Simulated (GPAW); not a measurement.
# Cu2O (Cuprite) (Pn-3m) in GPAW: a series of runs, part 2 of 2

GPAW 26.7.0.

### 4 Eps q, PBE+U (cell strained at random at fixed volume)

run.py

```python
import numpy as np
from ase.dft.bandgap import bandgap
from ase.io import read, write
from gpaw import GPAW, PW
from gpaw.response.df import DielectricFunction

atoms = read('Cu2O.cif')

calc = GPAW(mode=PW(650),
            xc='PBE',
            kpts={'size': (4, 4, 4), 'gamma': True},
            occupations={'name': 'fermi-dirac', 'width': 0.001},
            setups={'Cu': ':d,6.0'},
            nbands=51,
            convergence={'density': 1e-06},
            maxiter=150,
            txt='gpaw.txt')
atoms.calc = calc
energy = atoms.get_potential_energy()
calc.write('gs.gpw')
write('result.traj', atoms)
print(f'Energy: {energy:.6f} eV')
print('Fermi level:', round(calc.get_fermi_level(), 4), 'eV')
print(f'Gap: {bandgap(calc)[0]:.4f} eV, direct: {bandgap(calc, direct=True)[0]:.4f} eV')

dense = calc.fixed_density(kpts={'size': (4, 4, 4), 'gamma': True},
                           nbands=94, convergence={'bands': 88},
                           update_fermi_level=True, txt='dense.txt')
dense.write('dense.gpw', mode='all')

df = DielectricFunction('dense.gpw', frequencies=np.array([0.0]), hilbert=False, eta=0.001,
                        ecut=60, nbands=88, txt='df.txt')
for q_c in [[0.25, 0.25, 0.0], [0.5, 0.5, 0.0], [0.75, 0.75, 0.0], [0.0, 0.0, 0.25], [0.0, 0.0, 0.5], [0.0, 0.0, 0.75]]:
    e0, e = df.get_dielectric_function(xc='RPA', q_c=q_c, filename=None)
    q = np.linalg.norm(2 * np.pi * np.array(q_c) @ atoms.cell.reciprocal())
    print(q_c, f'|q| = {q:.4f} 1/A: eps {e0[0].real:.4f} without, {e[0].real:.4f} with local fields')
```

Cu2O.cif

```cif
data_Cu2O
_cell_length_a 4.26884382
_cell_length_b 4.23152180
_cell_length_c 4.28268181
_cell_angle_alpha 88.11468165
_cell_angle_beta 89.45464811
_cell_angle_gamma 89.21395678
_space_group_name_H-M_alt 'P1'
_space_group_name_Hall 'P 1'
_space_group_IT_number 1
loop_
_space_group_symop_operation_xyz
'x,y,z'
loop_
_atom_site_label
_atom_site_type_symbol
_atom_site_symmetry_multiplicity
_atom_site_Wyckoff_symbol
_atom_site_fract_x
_atom_site_fract_y
_atom_site_fract_z
_atom_site_occupancy
Cu1 Cu 1 a 0.7500000000 0.2500000000 0.7500000000 1
Cu2 Cu 1 a 0.7500000000 0.7500000000 0.2500000000 1
Cu3 Cu 1 a 0.2500000000 0.7500000000 0.7500000000 1
Cu4 Cu 1 a 0.2500000000 0.2500000000 0.2500000000 1
O1 O 1 a 0.5000000000 0.5000000000 0.5000000000 1
O2 O 1 a 0.0000000000 0.0000000000 0.0000000000 1
```

Potentials or basis: GPAW PAW data sets (gpaw-data 1.2.1), pw.

Launch:

```console
$ OMP_NUM_THREADS=1 python run.py
```

gpaw.txt:

```text
__  _  _
 | _ |_)|_||  |
 |__||  | ||/\| - 26.7.0

Input parameters:
  mode=PW(ecut=650.0),
  convergence={'density': 1e-06},
  kpts=MonkhorstPack(size=(4, 4, 4), gamma=True),
  maxiter=150,
  nbands=51,
  occupations=Occupations(name='fermi-dirac', width=0.001),
  setups={'Cu': ':d,6.0'},
  xc=XC(name='PBE')

Diagonalizing LCAO Hamiltonian
Converting LCAO to pw mode

            Cu
                Cu
              O  Cu
          Cu

       O

Atoms  # Å, Bohr magnetons
|   | symbol |        x |        y |        z |    initial magnetic moments |
|---|--------|----------|----------|----------|-----------------------------|
| 0 |     Cu | 3.246718 | 1.163044 | 3.210141 | ( 0.0000,  0.0000,  0.0000) |
| 1 |     Cu | 3.255362 | 3.208430 | 1.070047 | ( 0.0000,  0.0000,  0.0000) |
| 2 |     Cu | 1.141321 | 3.278605 | 3.210141 | ( 0.0000,  0.0000,  0.0000) |
| 3 |     Cu | 1.091914 | 1.092868 | 1.070047 | ( 0.0000,  0.0000,  0.0000) |
| 4 |      O | 2.183829 | 2.185737 | 2.140094 | ( 0.0000,  0.0000,  0.0000) |
| 5 |      O | 0.000000 | 0.000000 | 0.000000 | ( 0.0000,  0.0000,  0.0000) |

Unit cell  # Å
| periodic |        x |        y |        z |  lengths |    angles |
|----------|----------|----------|----------|----------|-----------|
|      yes | 4.268844 | 0.000000 | 0.000000 | 4.268844 | 88.114682 |
|      yes | 0.058051 | 4.231124 | 0.000000 | 4.231522 | 89.454648 |
|      yes | 0.040763 | 0.140350 | 4.280187 | 4.282682 | 89.213957 |

Number of symmetries: 1
Symmetry operations  # r_c * U_cc + t_c -> r_c
|   | kind |            matrix            |
|---|------|------------------------------|
| 0 |  E   |  1, 0, 0,  0, 1, 0,  0, 0, 1 |

BZ-sampling:
  Number of BZ points: 64
  Number of IBZ points: 36

  Monkhorst-Pack size: [4, 4, 4]
  Monkhorst-Pack shift: [0.125, 0.125, 0.125]

K-points  # in reciprocal-cell coordinates
|     |                                coordinates |     weight |
|-----|--------------------------------------------|------------|
|   0 | (  0.00000000,   0.00000000,   0.00000000) | 0.01562500 |
|   1 | (  0.00000000,   0.00000000,   0.25000000) | 0.03125000 |
|   2 | (  0.00000000,   0.00000000,   0.50000000) | 0.01562500 |
|   3 | (  0.00000000,   0.25000000,  -0.25000000) | 0.03125000 |
|   4 | (  0.00000000,   0.25000000,   0.00000000) | 0.03125000 |
|   5 | (  0.00000000,   0.25000000,   0.25000000) | 0.03125000 |
|   6 | (  0.00000000,   0.25000000,   0.50000000) | 0.03125000 |
|   7 | (  0.00000000,   0.50000000,   0.00000000) | 0.01562500 |
|   8 | (  0.00000000,   0.50000000,   0.25000000) | 0.03125000 |
|   9 | (  0.00000000,   0.50000000,   0.50000000) | 0.01562500 |
| ... |                                            |            |
|  35 | (  0.50000000,   0.50000000,   0.50000000) | 0.01562500 |

Plane wave coefficients: 2930
Cutoff: 650.0 eV

Spin-components: 1 (collinear spins)
Bands:           51
Projectors:      34
Spin-degeneracy: 2
Datatype:        complex128

Density:
  Valence electrons: 56.0
  Components: 1
  Grid points: [27 25 27]
  Charge: 0.0  # |e|

Potential:
  Grid points: [27 25 27]

species:
  Cu:
    name:    Copper
    Z:       29.0
    valence: 11
    core:    18
    charge:  0.0  # [|e|]
    Hubbard: {U: 6.0,  # eV
              l: 2,
              scale: True}
    compensation charges:
      type: gauss
      rc: 0.33  # [Å]
      lmax: 2
    cutoffs:
      filter: 2.06  # [Å]
      core: 2.43  # [Å]
    projectors
    | kind |    occ | energy [eV] | rcut [Å] |
    |------|--------|-------------|----------|
    |   4s |  1.000 |      -4.609 |    1.164 |
    |   4p |  0.000 |      -0.698 |    1.164 |
    |   3d | 10.000 |      -5.039 |    1.058 |
    |    s |        |      22.603 |    1.164 |
    |    p |        |      26.513 |    1.164 |
    |    d |        |      22.172 |    1.058 |

    Using partial waves for Cu as LCAO basis

  O:
    name:    Oxygen
    Z:       8.0
    valence: 6
    core:    2
    charge:  0.0  # [|e|]
    compensation charges:
      type: gauss
      rc: 0.21  # [Å]
      lmax: 2
    cutoffs:
      filter: 1.17  # [Å]
      core: 0.83  # [Å]
    projectors
    | kind |    occ | energy [eV] | rcut [Å] |
    |------|--------|-------------|----------|
    |   2s |  2.000 |     -23.961 |    0.688 |
    |   2p |  4.000 |      -9.029 |    0.598 |
    |    s |        |       3.251 |    0.688 |
    |    p |        |      18.182 |    0.598 |
    |    d |        |       0.000 |    0.619 |

    Using partial waves for O as LCAO basis

Reference energy: -184167.511967  # eV

eigensolver:
  PPCG
  Converge bands: occupied
  niter=2

density mixing:
  MSR1-Mixer
  Pratt-step length: 0.05
  Maximum mixing coefficient: 0.75
  Old densities: 10
  SVD Regularization: 0.005
  Good broyden scale: 1.0
  Trust region scale: 1.0
  Backstep threshold: 4.0
  History deletion threshold: 6.0
  Fourier metric: weight=20.0, sigma=0.015

occupation numbers:
  Fermi-Dirac:
    width: 0.0010  # eV

poisson solver:
  ecut: 5200.0  # eV

xc functional:
  name: PBE with 2 nearest neighbor stencil

convergence criteria:
- Maximum integral of absolute [dens]ity change: 1e-06 electrons / valence electron
- Maximum [total energy] change in last 3 cyles: 0.0005 eV / valence electron
- Maximum integral of absolute [eigenst]ate change: 4e-08 eV^2 / valence electron
maximum number of iterations: 150

SCF iterations
|iter     | |      energy | eigst |  dens |
|---------|-|-------------|-------|-------|
|iter:   1| |  -28.371063 | +0.09 |       |
|iter:   2| |  -27.590134 | -1.83 | -1.22 |
|iter:   3| |  -25.877470 | -1.07 | -1.28 |
|iter:   4| |  -25.890576 | -2.98 | -1.81 |
|iter:   5| |  -25.924340 | -3.27 | -2.03 |
|iter:   6| |  -25.919587 | -3.65 | -2.36 |
|iter:   7| |  -25.920053c| -5.01 | -2.93 |
|iter:   8| |  -25.920107c| -5.47 | -3.24 |
|iter:   9| |  -25.920130c| -5.83 | -3.50 |
|iter:  10| |  -25.920130c| -7.02 | -4.09 |
|iter:  11| |  -25.920130c| -8.33c| -4.57 |
|iter:  12| |  -25.920131c| -8.11c| -4.81 |
|iter:  13| |  -25.920131c| -8.28c| -5.60 |
|iter:  14| |  -25.920131c| -8.86c| -5.77 |
|iter:  15| |  -25.920131c| -9.90c| -6.11c|

Converged in 15 steps
Energy contributions relative to reference atoms: (reference = -184167.511967)

Energy contributions:
  Kinetic:          93.920400
  Coulomb:         -89.075700
  Zero:              0.176042
  External:          0.000000
  Xc:              -30.940872
  Entropy:          -0.000000
  Spinorbit:         0.000000
  ----------------------------
  Free energy:     -25.920131
  Extrapolated:    -25.920131

dipole moment: (-12.242038, -12.258295, -12.001538)  # |e|*Ang

Fermi level: 4.665
Eigenvalues  # (at kpt = [0.000, 0.000, 0.000])
| band index |      eig [eV] | occ [0-2] |
|------------|---------------|-----------|
|          0 |       -14.824 |     2.000 |
|        ... |               |           |
|         20 |         1.839 |     2.000 |
|         21 |         1.845 |     2.000 |
|         22 |         2.015 |     2.000 |
|         23 |         2.067 |     2.000 |
|         24 |         2.105 |     2.000 |
|         25 |         4.539 |     2.000 |
[... 8 lines left out ...]
|         34 |        14.555 |     0.000 |
|         35 |        14.751 |     0.000 |
|        ... |               |           |
|         50 |        28.057 |     0.000 |

Gap: 0.828 eV
Transition (v -> c):
  (s=0, k=0, n=27, [0.00, 0.00, 0.00]) -> (s=0, k=0, n=28, [0.00, 0.00, 0.00])
No difference between direct/indirect transitions
# Writing to gs.gpw (mode='')
```

Hardware: 1 thread of Arm Neoverse N1, shared host.

What came out:

```
Free energy            : -25.9201 eV
Band gap on the k mesh : 0.83 eV, direct
```

Caveat: the k mesh is coarse; response on these states lacks terms of the Hamiltonian.

### 5 Overview

| task | smearing | kernel | eta | response ecut | scissors | maxiter | other keys | gap on the mesh (eV) |
| --- | --- | --- | --- | --- | --- | --- | --- | --- |
| optical spectrum | fermi-dirac 0.001 eV | LR0.2 | 0.2 eV | 40 eV | 0 eV | 150 | - | 0.83 |
| energy-loss spectrum | fermi-dirac 0.05 eV | RPA | 0.1 eV | 80 eV | - | 100 | several, not listed | 0.83 |
| eps q | fermi-dirac 0.001 eV | RPA | - | 60 eV | - | 150 | - | 0.83 |

Alike in all rows: level PBE+U; potentials or basis GPAW PAW data sets (gpaw-data 1.2.1), pw; no spin polarisation; Cu d U = 6 eV; cell strained at random at fixed volume; k mesh 4 × 4 × 4; cutoff (eV) 650; the mesh is coarse, so values aren't converged.

Caveats: some runs use coarse meshes; response on these states lacks terms of the Hamiltonian; an odd mesh through Γ misses points on the zone boundary, where band edges often lie (some runs); with so narrow a direct gap the onset needs a denser k mesh (some runs); the long-wavelength limit can be off by several per cent where d states take part (some runs); spectra need much finer meshes, so this one isn't converged (some runs); independent-particle spectra lack excitons (some runs); the highest transitions drop out of the frequency grid (some runs).

Absolute energies hang on the potentials; compare differences alone.
